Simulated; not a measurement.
**Thermal expansion of YB₂ from its phonons**

Method: DFT PBE, scalar-relativistic, plane waves, PAW. Plane waves to 420 eV; Γ-centred k mesh 12×12×12; Fermi-Dirac smearing of 0.15 eV. No spin polarisation. Phonons by linear response, acoustic sum rule imposed.

The cell, relaxed at this level:
```xyz
3
Lattice="3.2927 0.0000 0.0000 -1.6463 2.8515 0.0000 0.0000 0.0000 3.8653" Properties=species:S:1:pos:R:3 pbc="T T T"
Y     0.0000    0.0000    0.0000
B     0.0000    1.9010    1.9326
B     1.6463    0.9505    1.9326
```

In a metal, frequencies depend on the k mesh and the smearing, soft modes most. Some empty bands missed the eigensolver's threshold.

Phonons on a 3×3×2 q mesh at 0.98, 1 and 1.02 times the equilibrium volume give γ = −d ln ν/d ln V, modes matched by rank. The cell has V = 36.29 Å³ with 3 atoms and B = 163 GPa. Points of the mesh (fractions of the reciprocal vectors) with their weights out of 18; the acoustic modes at Γ are left out:

```tsv
q	weight	ν (cm⁻¹)	γ	degeneracy
0.00 0.00 0.00	1	344	1.29	2
0.00 0.00 0.00	1	361	1.96	1
0.00 0.00 0.00	1	586	1.00	1
0.00 0.00 0.00	1	607	1.61	2
0.00 0.00 -0.50	1	171	1.24	2
0.00 0.00 -0.50	1	216	1.58	1
0.00 0.00 -0.50	1	306	1.27	2
0.00 0.00 -0.50	1	421	1.50	1
0.00 0.00 -0.50	1	555	0.74	1
0.00 0.00 -0.50	1	619	1.60	2
0.00 0.33 0.00	6	157	1.14	1
0.00 0.33 0.00	6	158	1.51	1
0.00 0.33 0.00	6	211	1.08	1
0.00 0.33 0.00	6	413	1.38	1
0.00 0.33 0.00	6	429	1.18	1
0.00 0.33 0.00	6	477	1.81	1
0.00 0.33 0.00	6	535	1.03	1
0.00 0.33 0.00	6	562	1.88	1
0.00 0.33 0.00	6	654	1.14	1
0.00 0.33 -0.50	6	166	1.79	1
0.00 0.33 -0.50	6	177	1.04	1
0.00 0.33 -0.50	6	202	0.45	1
0.00 0.33 -0.50	6	419	1.26	1
0.00 0.33 -0.50	6	436	1.19	1
0.00 0.33 -0.50	6	483	1.82	1
0.00 0.33 -0.50	6	541	1.43	1
0.00 0.33 -0.50	6	543	1.29	1
0.00 0.33 -0.50	6	640	1.16	1
0.33 0.33 0.00	2	177	1.75	1
0.33 0.33 0.00	2	190	1.08	2
0.33 0.33 0.00	2	493	1.08	2
0.33 0.33 0.00	2	515	2.44	1
0.33 0.33 0.00	2	528	1.58	2
0.33 0.33 0.00	2	614	0.65	1
0.33 0.33 -0.50	2	155	1.84	1
0.33 0.33 -0.50	2	214	0.73	2
0.33 0.33 -0.50	2	480	0.86	2
0.33 0.33 -0.50	2	503	2.52	1
0.33 0.33 -0.50	2	540	1.59	2
0.33 0.33 -0.50	2	608	0.63	1
```

**Question.** Work out the volume expansion coefficient at 50, 100, 300 and 800 K in Grüneisen's theory.

**Answer.** Each mode holds c = k_B x² eˣ/(eˣ − 1)², x = hcν/k_BT (k_B = 0.695 cm⁻¹/K). Weighted over the mesh, C_V = Σ c, γ̄ = Σ cγ/C_V and α_V = γ̄ C_V/(BV):
```
T (K) C_V (k_B a cell)    γ̄  α_V (10⁻⁶/K)
   50              0.45  1.28           1.3
  100              1.94  1.24           5.6
  300              6.39  1.31          19.4
  800              8.40  1.32          25.8
```

The classical limit of C_V is 3n = 9 k_B, less the 3/18 k_B of the three modes left out, which leaves C_V and α_V about 1.9 % low even at high temperature. All γ are positive, so the crystal expands at every temperature. A mesh this coarse misses long acoustic waves, so the low-temperature rows are rough; B and γ are held at their static values, and the electrons' part is left out.

**Question.** The zero-point energy of the cell, summed on a denser interpolated mesh, is 228.499, 222.473 and 216.548 meV at the three volumes. How far does it expand the lattice at 0 K?

**Answer.** P_zp = −dE_zp/dV = 11.951 meV / (1.452 Å³) × 0.16022 GPa Å³/meV = 1.319 GPa, so ΔV/V = P_zp/B = 0.81 %. This share is taken off a measured low-temperature volume before it is compared with a static calculation.

Cost: 6 runs of about 23 core-minutes in all, on Intel Xeon Platinum 8259CL (Skylake/Cascade Lake) (shared hosts).